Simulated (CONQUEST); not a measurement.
Crystal: CdTe.

```
CELL_PARAMETERS angstrom
4.53255 0.00000 0.00000
0.00000 4.53255 0.00000
0.00000 0.00000 6.41000
ATOMIC_POSITIONS crystal
Te 0.00000 0.50000 0.25000
Te 0.50000 0.00000 0.75000
Cd 0.00000 0.00000 0.00000
Cd 0.50000 0.50000 0.50000
```

| Property | Result |
| --- | --- |
| Program | CONQUEST 1.3 |
| Task | single point |
| Functional | PBE |
| Potentials or basis | PseudoDojo NC PBE, SZP, grid cutoff 120 Ha |
| k mesh | 6 × 6 × 4 |
| Occupations | fermi-dirac, width 0.05 eV |
| Spin | no spin polarisation |

On this cell: pressure 6.2 GPa; largest force zero by symmetry; band gap on the k mesh 1.21 eV.

The same run follows on a disturbed copy (atoms moved at random, drawn with an rms of 0.05 Å):

```
Te Cd
1.0
     4.53255    0.00000    0.00000
     0.00000    4.53255    0.00000
     0.00000    0.00000    6.41000
Te Cd
2 2
Direct
  0.49310 0.00097 0.74204
  0.99310 0.50097 0.24204
  0.49575 0.50158 0.50336
  0.99575 0.00158 0.00336
```

Q: What does the disturbed cell give?

A: The energy moves by +9.1 meV/atom; pressure 6.4 GPa; largest force 0.505 eV/Å; band gap on the k mesh 1.14 eV.

Forces in eV/Å, atoms in the order of the input:
```
Te   0.065  0.025  0.500
Te   0.065  0.025  0.500
Cd  -0.050 -0.038 -0.489
Cd  -0.050 -0.038 -0.489
```

The forces don't sum to zero, so they hold noise of the program's grid.

Caveats: the atomic basis is small; spin-orbit coupling is left out, which moves the levels of the heavy elements; the basis of atomic orbitals isn't converged, which shifts pressures, moduli and gaps.

A k mesh can miss the band edges.

Run times: of two timed runs behind this (PBE single point), the shorter needed 24 s of wall time and the longer 25 s, on one thread of Intel Xeon Platinum 8375C (Ice Lake). Launch command: `Conquest`. The hosts were shared with other jobs.
